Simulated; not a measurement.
Clean, relaxed (110) surface of Hf₂Si, space group I4/mcm (No. 140) (top face towards +c; atoms held fixed, by place in the list: 1, 2, 3, 4):

```
CELL_PARAMETERS angstrom
5.19315 0.00000 0.00000
-2.59658 4.65542 0.00000
0.00000 0.00000 23.38915
ATOMIC_POSITIONS crystal
Hf 0.25000 0.50000 0.36342
Si 0.75000 0.00000 0.40048
Si 0.25000 0.00000 0.40048
Hf 0.75000 0.50000 0.43754
Hf 0.09161 0.18376 0.49985
Hf 0.40839 0.81624 0.49985
Hf 0.75000 0.50000 0.56366
Si 0.25000 0.00000 0.59960
Si 0.75000 0.00000 0.59956
Hf 0.25000 0.50000 0.62685
```

Theory: DFT PBE, scalar-relativistic, plane waves, PAW. Settings: cutoff 420 eV, Γ-centred mesh 7×6×1 on the computed 10-atom cell, Gaussian smearing of 0.10 eV; no spin polarisation. The cell repeats along c with a dipole correction in the vacuum.

Br (atom) is put at the top (Hf) at (0.25, 0.50) site, one adsorbate per 24.2 Å², and relaxed. E_ads counts from the clean slab and the free adsorbate (spin-polarised where it has unpaired electrons); negative means bound. Heights count from the highest slab atom after relaxation. Bonded neighbours lie within 1.25 times the sum of covalent radii (1.35 for H) and, on that scale, within 12 % of the closest. With the adsorbate the cell is lengthened along c to keep the vacuum.

Problem. How strongly does it bind, and where does its anchoring atom end?

Solution. -3.96 eV; at (0.25, 0.50), 1 bonded neighbour (Hf).

Problem. How high does its anchoring atom sit over the highest slab atom, and what is the shortest contact with the surface?

Solution. 2.47 Å; Br–Hf 2.47 Å.

Problem. The clean face has a work function of 3.19 eV. How does the adsorbate change it?

Solution. By +2.42 eV.

Each end is the local minimum or symmetric point that its start leads to. The slab is only 6.4 Å thick, so the energies aren't converged with thickness.

Spin polarisation was left out, and a magnetic state may lie lower.

Wall times, where recorded: PBE cell relaxation (6 atoms), 2 min on 2 threads; PBE single point, 4.4 min on 4 threads; PBE relaxation (2 runs, 10 to 11 atoms), 11 to 46 min each on one thread. They ran on various Arm Neoverse and Intel Xeon processors (where recorded). Launch command of the longest: `dft run input.yaml --threads 1 --pin off --max-ram 2560MiB --backend cpu --events-out ev --progress --plain --runs-dir out`. The times give a sense of scale, and aren't a controlled comparison. Some hosts were shared with other jobs. The program was a development build.
